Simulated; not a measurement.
# CuS (P3m1): relaxation of the atoms with PBE

Aim: the relaxation of the atoms of CuS with PBE.

Everything below comes from runs of the program. Logs are shortened: lines on timing, memory, paths and dates and some standing lists are left out, and cuts for length are marked.

## (1) The cell of the first run

Symmetry: P3m1, No. 156, trigonal system. Conventional cell: a = 3.623 Å, b = 3.623 Å, c = 5.108 Å, α = 90.00°, β = 90.00°, γ = 120.00°. Cu (site symmetry 3m) has 3 S at 2.14 Å as nearest neighbours. S (site symmetry 3m) has 3 Cu at 2.14 Å as nearest neighbours.

Measurements of this composition are mostly on another form, of space group No. 194.

## (2) Relaxation of the atoms, PBE (strained by -4 %)

Contents of input.yaml:

```yaml
crystal:
  lattice:
    - [3.6230013332, 0.0, 0.0]
    - [-1.8115006666, 3.1376111925, 0.0]
    - [0.0, 0.0, 5.10754176]
  atoms:
    - { symbol: Cu, position: [0.3333333333, 0.6666666667, 0.984214] }
    - { symbol: S, position: [0.6666666667, 0.3333333333, 0.891646] }
hamiltonian:
  xc: pbe
  pseudopotentials: { kind: paw }
kpoints:
  mp_grid: { grid: [9, 9, 5] }
scf:
  occupations: { method: fermi_dirac, width: 0.05 }
output:
  forces: true
  stress: true
  eigenvalues: true
  write_density: true
  write_potential: true
  elf: true
  volumetric_format: npy
relax:
  f_tol: 0.01
  max_steps: 40
```

Potentials or basis: built-in PAW.

Command:

```
dft run input.yaml --threads 2 --pin off --max-ram 5632MiB --backend cpu --events-out ev --progress --plain --runs-dir out
```

The log of the run:

```text
Warning: output.stress: scf.convergence.dr2_threshold = 1e-7 eV (the SCF's general default) is looser than the 2e-10 eV advised for a printed stress (1e-10 eV for each atom of the cell: 2). What an SCF threshold leaves in a stress goes as its square root, and in the free energy as the threshold itself, and one threshold admits the most on a small cell: of the crystals measured, under no hybrid functional and no lock of the moments, on runs that ended without the residual-converged pass, on stresses that held no estimate of that error, the worst erred by over 100 MPa in a component at 1e-7 eV an atom and by under 5 at 1e-10. Every solve of this run answers to scf.convergence.dr2_threshold, and the tensor of one is reported: a single SCF on the reported geometry and on this run's grids (its basis.xc_grid and basis.ecutrho_ratio typed), with scf.convergence.dr2_threshold at 2e-10 eV or tighter, prints it and tightens no other solve. Else set scf.convergence.dr2_threshold to 2e-10 eV or tighter. The threshold is an SCF's pass mark: one that does not reach it within its budget of iterations ends unconverged, or closes short of it on a stop that the run arms, and scf.convergence.dr2_threshold's page says what that costs each kind of run
Warning: RAYON_NUM_THREADS=2 ignored (pool sized by the plan → 2); use --threads N
Engine: dft, aarch64-unknown-linux-gnu
Pseudopotentials: kind: paw
Pseudopotential: Cu, paw, valence charge 19, recommended cutoff 420 eV (normal), Cu.paw
Pseudopotential: S, paw, valence charge 6, recommended cutoff 420 eV (normal), S.paw
Functional definition: PBE
  parameter kappa = 0.804
  parameter beta = 0.06672455060314922
  exchange = pbe_x(kappa = kappa, mu = beta*pi^2/3)
  correlation = pbe_c(beta = beta)
Crystal: 2 atoms, lattice volume = 58.060 Å³
Basis set: ecut = 420 eV, 1133 PW (Γ), exchange–correlation on 50×50×72 points (8 copies of the dense FFT grid, shifted against one another)
Bands: 17, of which v1, the nominal top of the filled ones, is band 13 counted from 1 (12 counted from 0)
Symmetry: 6 space group operations
Space group: P3m1 (ITA 156), of the structure as read, at distance tolerance 3.9e-5 Å
k-points: 50 of 405 (time reversal used)
Non-local potential: Cu, projectors of the file, l = 0: 3, l = 1: 2, l = 2: 3, l = 3: 1
Non-local potential: S, projectors of the file, l = 0: 2, l = 1: 2, l = 2: 2
PAW form: soft (Blöchl's): semilocal exchange-correlation on the pseudo side does not see the compensation charge
PAW one-centre angular grid: Cu, 590 points (default); XC on 64 Gauss nodes
PAW one-centre angular grid: S, 110 points (default); XC on 64 Gauss nodes
Initial density: superposition of atomic densities (neutral atoms: chi_scale 0, normalization atom), corrected by the library's trained network
Initial wavefunctions: pseudopotential atomic-orbital guess
Functional: x = pbe(κ = 0.804, μ = 0.2195149727645171), c = pbe(β = 0.06672455060314922)
SCF iter   1: F=—  HF=-7527.051854 eV  |F-HF|=—  |Δ(HF+E_count)|=         —  Δρ=3.41e-3  dr2=1.50e-2  ethr=1.77e-3  ⟨swp⟩=5.5  Hψ=4555  notcnv=0
preconditioner: auto → LDOS  [metal: Δε(μ)=0.007 eV  Ē_g=10.301 eV  σ=0.050 eV  W_gap=0.03  n_scr=20 (ndim 8)  ℏωp=20.1 eV  f_vac=0.355  D(μ)=4.29/eV (n_scr^D=40)  β→1.0]
SCF iter   2: F=—  HF=-7527.048315 eV  |F-HF|=—  |Δ(HF+E_count)|=   3.54e-3  Δρ=3.39e-3  dr2=5.41e-3  ethr=6.02e-5  ⟨swp⟩=2.0  Hψ=1812  notcnv=0  defer=6
SCF iter   3: F=—  HF=-7527.047748 eV  |F-HF|=—  |Δ(HF+E_count)|=   5.67e-4  Δρ=1.01e-3  dr2=1.01e-3  ethr=2.16e-5  ⟨swp⟩=2.0  Hψ=1385  notcnv=0  defer=6
SCF iter   4: F=—  HF=-7527.048052 eV  |F-HF|=—  |Δ(HF+E_count)|=   3.04e-4  Δρ=1.95e-3  dr2=1.49e-3  ethr=4.05e-6  ⟨swp⟩=2.0  Hψ=1314  notcnv=0  defer=6
SCF iter   5: F=—  HF=-7527.047871 eV  |F-HF|=—  |Δ(HF+E_count)|=   1.81e-4  Δρ=1.17e-3  dr2=6.05e-4  ethr=4.05e-6  ⟨swp⟩=1.0  Hψ=844  notcnv=0  defer=6
SCF iter   6: F=—  HF=-7527.047796 eV  |F-HF|=—  |Δ(HF+E_count)|=   7.51e-5  Δρ=5.27e-4  dr2=1.19e-4  ethr=2.42e-6  ⟨swp⟩=1.0  Hψ=844  notcnv=0  defer=6
SCF iter   7: F=-7527.047781 eV  HF=-7527.047781 eV  |F-HF|=7.27e-7  |Δ(HF+E_count)|=   1.51e-5  Δρ=4.47e-5  dr2=1.23e-6  ethr=1.00e-8  ⟨swp⟩=9.9  Hψ=7203  notcnv=0
SCF 1 converged in 7 iterations: F = -7527.047781 eV  dr2 = 1.23e-6
relax step   1: F+E_penalty+E_count = -7527.04778143 eV  Δ(F+E_penalty+E_count) = +0.000e0 eV  max|allowed force component| = 3.006e-2 eV/Å  Δτ_max = 0.0000 Å  (7 SCF iters, dr2 threshold 2.50e-6 eV, accepted)
Initial density: handed on by an earlier stage of this run
Initial wavefunctions: those handed on with the density
iter 1 solved again at ethr=1.35e-7 eV; its pass at ethr=3.10e-3 eV (dr2=3.37e-5 eV) is discarded
SCF iter   1: F=—  HF=-7527.047869 eV  |F-HF|=—  |Δ(HF+E_count)|=         —  Δρ=3.82e-4  dr2=3.37e-5  ethr=1.35e-7  ⟨swp⟩=2.6  Hψ=3250  notcnv=0  defer=6
preconditioner: auto → LDOS  [metal: Δε(μ)=0.003 eV  Ē_g=10.231 eV  σ=0.050 eV  W_gap=0.01  n_scr=20 (ndim 8)  ℏωp=20.1 eV  f_vac=0.358  D(μ)=4.18/eV (n_scr^D=40)  β→1.0]
SCF iter   2: F=—  HF=-7527.047913 eV  |F-HF|=—  |Δ(HF+E_count)|=   4.37e-5  Δρ=1.14e-4  dr2=6.70e-6  ethr=1.35e-7  ⟨swp⟩=2.0  Hψ=1334  notcnv=0  defer=6
[... 28 lines left out ...]
relax step   4: F+E_penalty+E_count = -7527.04873686 eV  Δ(F+E_penalty+E_count) = -8.255e-4 eV  max|allowed force component| = 2.783e-2 eV/Å  Δτ_max = 0.0134 Å  (8 SCF iters, accepted)
iter 1 solved again at ethr=2.58e-4 eV; its pass at ethr=3.10e-3 eV (dr2=6.45e-2 eV) is discarded
SCF iter   1: F=—  HF=-7527.036807 eV  |F-HF|=—  |Δ(HF+E_count)|=         —  Δρ=1.59e-2  dr2=6.45e-2  ethr=2.58e-4  ⟨swp⟩=1.1  Hψ=4370  notcnv=0
preconditioner: auto → LDOS  [insulator: Δε(μ)=0.150 eV  Ē_g=9.854 eV  σ=0.050 eV  W_gap=0.62  n_scr=20 (ndim 8)  ℏωp=20.1 eV  f_vac=0.340  D(μ)=1.96/eV (n_scr^D=22)  ε∞_Penn≈5.2  β→1.0]
SCF iter   2: F=—  HF=-7527.020911 eV  |F-HF|=—  |Δ(HF+E_count)|=   1.59e-2  Δρ=4.18e-3  dr2=1.66e-2  ethr=2.58e-4  ⟨swp⟩=2.8  Hψ=1631  notcnv=0
SCF iter   3: F=—  HF=-7527.018515 eV  |F-HF|=—  |Δ(HF+E_count)|=   2.40e-3  Δρ=4.74e-3  dr2=9.79e-3  ethr=6.66e-5  ⟨swp⟩=2.0  Hψ=1387  notcnv=0
SCF iter   4: F=—  HF=-7527.017264 eV  |F-HF|=—  |Δ(HF+E_count)|=   1.25e-3  Δρ=1.34e-3  dr2=1.40e-3  ethr=3.92e-5  ⟨swp⟩=2.3  Hψ=1201  notcnv=0
SCF iter   5: F=—  HF=-7527.017590 eV  |F-HF|=—  |Δ(HF+E_count)|=   3.26e-4  Δρ=2.00e-3  dr2=1.61e-3  ethr=5.60e-6  ⟨swp⟩=2.0  Hψ=1418  notcnv=0
SCF iter   6: F=—  HF=-7527.017352 eV  |F-HF|=—  |Δ(HF+E_count)|=   2.39e-4  Δρ=1.69e-4  dr2=1.05e-5  ethr=5.60e-6  ⟨swp⟩=2.4  Hψ=1186  notcnv=0
SCF iter   7: F=—  HF=-7527.017358 eV  |F-HF|=—  |Δ(HF+E_count)|=   6.03e-6  Δρ=2.13e-5  dr2=2.57e-7  ethr=2.48e-9  ⟨swp⟩=8.3  Hψ=6461  notcnv=0
SCF iter   8: F=-7527.017358 eV  HF=-7527.017358 eV  |F-HF|=3.15e-9  |Δ(HF+E_count)|=   1.34e-7  Δρ=3.62e-6  dr2=8.39e-9  ethr=1.03e-9  ⟨swp⟩=6.1  Hψ=5173  notcnv=0
SCF 5 converged in 8 iterations: F = -7527.017358 eV  dr2 = 8.39e-9
relax step   5: F+E_penalty+E_count = -7527.01735780 eV  Δ(F+E_penalty+E_count) = +3.138e-2 eV  max|allowed force component| = 4.640e-1 eV/Å  Δτ_max = 0.0969 Å  (8 SCF iters, dr2 threshold 6.19e-7 eV, rejected (line search))
SCF iter   1: F=—  HF=-7527.070918 eV  |F-HF|=—  |Δ(HF+E_count)|=         —  Δρ=1.76e-2  dr2=9.44e-2  ethr=1.72e-3  ⟨swp⟩=4.0  Hψ=3115  notcnv=0
preconditioner: auto → LDOS  [metal: Δε(μ)=0.006 eV  Ē_g=9.927 eV  σ=0.050 eV  W_gap=0.03  n_scr=20 (ndim 8)  ℏωp=20.1 eV  f_vac=0.354  D(μ)=3.04/eV (n_scr^D=22)  β→1.0]
SCF iter   2: F=—  HF=-7527.051001 eV  |F-HF|=—  |Δ(HF+E_count)|=   1.99e-2  Δρ=4.90e-3  dr2=2.04e-2  ethr=3.77e-4  ⟨swp⟩=2.4  Hψ=1828  notcnv=0  defer=6
SCF iter   3: F=—  HF=-7527.052873 eV  |F-HF|=—  |Δ(HF+E_count)|=   1.87e-3  Δρ=7.79e-3  dr2=2.66e-2  ethr=8.17e-5  ⟨swp⟩=2.2  Hψ=1483  notcnv=0  defer=6
SCF iter   4: F=—  HF=-7527.048836 eV  |F-HF|=—  |Δ(HF+E_count)|=   4.04e-3  Δρ=2.79e-3  dr2=5.42e-3  ethr=8.17e-5  ⟨swp⟩=2.0  Hψ=1279  notcnv=0  defer=6
SCF iter   5: F=—  HF=-7527.049622 eV  |F-HF|=—  |Δ(HF+E_count)|=   7.86e-4  Δρ=2.57e-3  dr2=2.61e-3  ethr=2.17e-5  ⟨swp⟩=2.9  Hψ=1428  notcnv=0  defer=6
SCF iter   6: F=—  HF=-7527.049240 eV  |F-HF|=—  |Δ(HF+E_count)|=   3.82e-4  Δρ=1.55e-4  dr2=1.22e-5  ethr=1.05e-5  ⟨swp⟩=2.0  Hψ=1294  notcnv=0  defer=6
SCF iter   7: F=—  HF=-7527.049286 eV  |F-HF|=—  |Δ(HF+E_count)|=   4.68e-5  Δρ=4.52e-5  dr2=1.20e-6  ethr=4.87e-8  ⟨swp⟩=2.0  Hψ=1268  notcnv=0  defer=6
SCF iter   8: F=—  HF=-7527.049287 eV  |F-HF|=—  |Δ(HF+E_count)|=   3.28e-7  Δρ=1.61e-5  dr2=1.28e-7  ethr=4.81e-9  ⟨swp⟩=2.0  Hψ=1220  notcnv=0  defer=6
SCF iter   9: F=-7527.049287 eV  HF=-7527.049287 eV  |F-HF|=3.20e-9  |Δ(HF+E_count)|=   6.55e-8  Δρ=3.44e-6  dr2=7.10e-9  ethr=4.00e-10  ⟨swp⟩=9.3  Hψ=5667  notcnv=0
SCF 6 converged in 9 iterations: F = -7527.049287 eV  dr2 = 7.10e-9
relax step   6: F+E_penalty+E_count = -7527.04928666 eV  Δ(F+E_penalty+E_count) = -5.498e-4 eV  max|allowed force component| = 2.238e-3 eV/Å  Δτ_max = 0.0177 Å  (9 SCF iters, accepted)
SCF converged after 9 iterations
Free energy (F): -7527.049287 eV
Harris-Foulkes:  -7527.049287 eV  (|F-HF|=3.20e-9)
Internal energy: -7527.023667 eV  (E = F + TS)
E sigma→0 (E₀):  -7527.036477 eV
Entropy (-TS):   -0.025620 eV (-12.810 meV/atom)
Fermi energy:    2.416483 eV
--- Per-component energies (eV) ---
  E_band       = -643.171857
  E_kinetic    = 404.707620
  E_local      = -7061.687034  (includes V_loc(G=0)·N_el)
  E_nonlocal   = 417.347122
  E_hartree    = 3125.619398
  E_xc         = -185.239543
  E_vxc        = -200.982689  (∫ρ·V_xc dr)
  E_paw        = -2261.655602  (= ΣΔE_a)
  E_vpaw       = -453.788895  (= ΣTr[D̂ρ^β])
  E_aug_tail   = 0.000306  (compensation charges beyond the density's cutoff)
  E_ewald      = -1966.115935
  E_smearing   = -0.025620  (= −TS)
  E_closure    = 0.000000  (closes the sum)
  Σ components = -7527.049287   (vs F -7527.049287, Δ=0.00e0)
--- Forces (eV/Å), atoms counted from 1 ---
  atom   1  Cu     0.00000000    -0.00000000    -0.00221291
  atom   2  S     -0.00000000     0.00000000     0.00226318
  max |Σ_I F_I| component: 5.03e-5 eV/Å
--- Stress (GPa, compression-positive) ---
        1.599255       0.000000      -0.000000
        0.000000       1.599255      -0.000000
       -0.000000      -0.000000      -0.167942
  P = ⅓ Tr σ = 1.0102 GPa (10.102 kbar)
--- Band table (eV; the first three rows and the last of 50) ---
  k-point 0: bands = ["-109.8601", "-67.3714", "-67.3714", "-66.9484", "-10.4146", "-1.7936", "-1.7936", "-0.6107", "0.1894", "0.1894", "1.2340", "3.8502", "3.8502", "5.6339", "8.5641", "10.6268", "10.6268"]
  k-point 1: bands = ["-109.8601", "-67.3714", "-67.3714", "-66.9484", "-10.4087", "-1.7930", "-1.7930", "-0.6652", "0.1885", "0.1885", "1.1294", "3.8529", "3.8529", "6.0794", "8.5689", "10.6477", "10.6477"]
  k-point 2: bands = ["-109.8601", "-67.3714", "-67.3714", "-66.9484", "-10.3992", "-1.7920", "-1.7920", "-0.7571", "0.1871", "0.1871", "0.9954", "3.8572", "3.8572", "6.9126", "8.4834", "10.6819", "10.6819"]
  k-point 49: bands = ["-109.8601", "-67.3721", "-67.3720", "-66.9484", "-9.4117", "-1.9671", "-1.5714", "-0.5680", "-0.3730", "0.4765", "0.5260", "0.7344", "2.2777", "7.0627", "9.3014", "11.2930", "12.6892"]
--- Relaxed structure (6 steps of the walk, 4 accepted, 0 SCFs on fresh bases) ---
  F+E_penalty+E_count = -7527.04928666 eV   max|allowed force component| = 2.238e-3 eV/Å
  atoms:
    - { symbol: Cu, position: [0.33333333333333337, 0.6666666666666667, 0.9907331536231799] }
    - { symbol: S, position: [0.6666666666666665, 0.33333333333333326, 0.88512684637682] }
```

Wall time 14 s (2 threads of Arm Neoverse V2, shared host); peak memory 0.38 GiB.

What came out:

* Free energy: -7527.0493 eV
* Energy gained by relaxing: 0.8 meV/atom
* Ionic steps: 4
* Pressure after relaxing: 1.0 GPa
* Band gap on the k mesh: none (metal or under the smearing width)

Forces in eV/Å, atoms in the order of the input:
```
Cu   0.000  0.000 -0.002
S    0.000  0.000  0.002
```

Step by step:
```
step  energy change (eV)  largest force (eV/Å)
   1              0.0000                0.0301
   2             -0.0001                0.0311
   3             -0.0010                0.0278
   4             -0.0015                0.0023
```

Final structure:
```xyz
2
Lattice="3.6230 0.0000 0.0000 -1.8115 3.1376 0.0000 0.0000 0.0000 5.1075" Properties=species:S:1:pos:R:3 pbc="T T T"
Cu    0.0000    2.0917    5.0602
S     1.8115    1.0459    4.5208
```

Caveat: this functional lacks dispersion, which binds the layers, so the pressure and a relaxed spacing across them are unreliable; the run has no spin polarisation; the thresholds are loose for stress.
